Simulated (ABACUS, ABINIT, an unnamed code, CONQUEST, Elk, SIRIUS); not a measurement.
The equilibrium volume of HfN

Symmetry: Fm-3m, No. 225, cubic system. Conventional cell: a = 4.512 Å, b = 4.512 Å, c = 4.512 Å, α = 90.00°, β = 90.00°, γ = 90.00°. Around Hf (site symmetry m-3m) lie 6 N at 2.26 Å. N (site symmetry m-3m) has 6 Hf at 2.26 Å as nearest neighbours.

```csv
rung,level,program and potentials,cutoff (eV),k mesh,smearing,task,core time,chip,equilibrium volume (Å³/atom),miss,notes
GGA + dispersion,PBEsol+D4,"unnamed code, all-electron LAPW, scalar-relativistic",-,10 × 10 × 10,fermi-dirac 0.05,relaxation of cell and atoms,46 s,Arm Neoverse V1,11.30,-2.4 %,-
LDA,LDA,"ABINIT, PseudoDojo NC SR LDA v0.4.1 standard",1143,8 × 8 × 8,fermi-dirac 0.05,relaxation of cell and atoms,-,Arm Neoverse V2,11.00,-5.0 %,"far from this level's other runs, on another mesh"
GGA,PBE,"ABACUS, PseudoDojo NC SR 0.4.1 PBE standard, plane waves",1143,10 × 10 × 10,fermi-dirac 0.05,equation of state,-,Intel Xeon Platinum 8175M Skylake/Cascade Lake,11.73,+1.3 %,-
GGA,PBEsol,"Elk, all-electron APW+lo, large basis",-,10 × 10 × 10,fermi-dirac 0.05,equation of state,-,AMD EPYC 9R45 Zen 5,11.40,-1.6 %,-
GGA,PBE,"CONQUEST, PseudoDojo NC PBE, DZ, grid of 36 × 36 × 48 points",-,8 × 8 × 6,fermi-dirac 0.05,equation of state,-,AMD EPYC 9R45 Zen 5,11.73,+1.3 %,atomic basis; cell of 4 atoms
LDA,LDA,"Elk, all-electron APW+lo, large basis",-,10 × 10 × 10,fermi-dirac 0.05,equation of state,-,Arm Neoverse N1,(a),?,-
GGA,PBEsol,"SIRIUS, all-electron FP-LAPW, apw+lo standard",-,10 × 10 × 10,fermi-dirac 0.05,equation of state,-,AMD EPYC 7571,(b),?,-
```

Times are single runs on shared hosts, so they are rough; meshes, cutoffs and the tasks' sizes weigh on the time. All rows: no spin polarisation. Smearing widths are in eV. For a metal such meshes aren't converged. Meshes differ between rows, which moves values too. Meshes are those of the run's cell of 2 atoms unless a note names another. Relaxations start from the cell shown or near it and stop with a little pressure left. The cell shown, of 11.48 Å³ an atom, is the runs' start and not the measured value. Misses use the values as printed. Runs on faulty files, with rough fits or with known faults for this quantity aren't shown. No row holds spin-orbit coupling.

Measured: 11.58 Å³/atom (a printed reference work). The runs are for a static lattice.

Estimate the values left out from the other rows.

(a) 11.15 Å³/atom, miss -3.7 %; (b) 11.41 Å³/atom, miss -1.5 %.
